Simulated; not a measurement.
**PdPt: the effect of functional**

Crystal: PdPt.

```
Pt Pd
1.0
     1.39256    0.80400    4.59057
    -1.39256    0.80400    4.59057
     0.00000   -1.60799    4.59057
Pt Pd
1 1
Cartesian
  0.0000 0.0000 6.8859
  0.0000 0.0000 0.0000
```

The cell comes from a database or a generator and needn't be the stable form of this composition.

The cell isn't the ideal one: volume scaled by 1.02.

Alike in all runs:

```yaml
Program: an electronic-structure code
Task: single point
Potentials_or_basis: built-in PAW
k_mesh: 11 × 11 × 11
Occupations: fermi-dirac, width 0.05 eV
Spin: no spin polarisation
```

**Question.** One run gave: pressure -5.1 GPa. Which functional did it use?
A. LDA
B. PBEsol
C. r2SCAN

**Answer.** C.

```csv
functional,cutoff,pressure (GPa)
LDA,420 eV (not typed: the program's choice for these potentials),-15.1
PBEsol,420 eV (not typed: the program's choice for these potentials),-9.8
r2SCAN,500 eV (not typed: the program's choice for these potentials),-5.1
```

Caveats: the PAW data sets come from PBE, with cores solved anew for the run's functional, which leaves a small shift of forces and pressure.

Wall-clock times with 2 atoms in the input: LDA single point, 3.6 s; PBEsol single point, 4.5 s; r2SCAN single point, 11 s. They ran on one thread of Intel Xeon at 2.3 GHz. Each time covers all that its run computed. The hosts were shared, so the times are rough. The program was a development build.
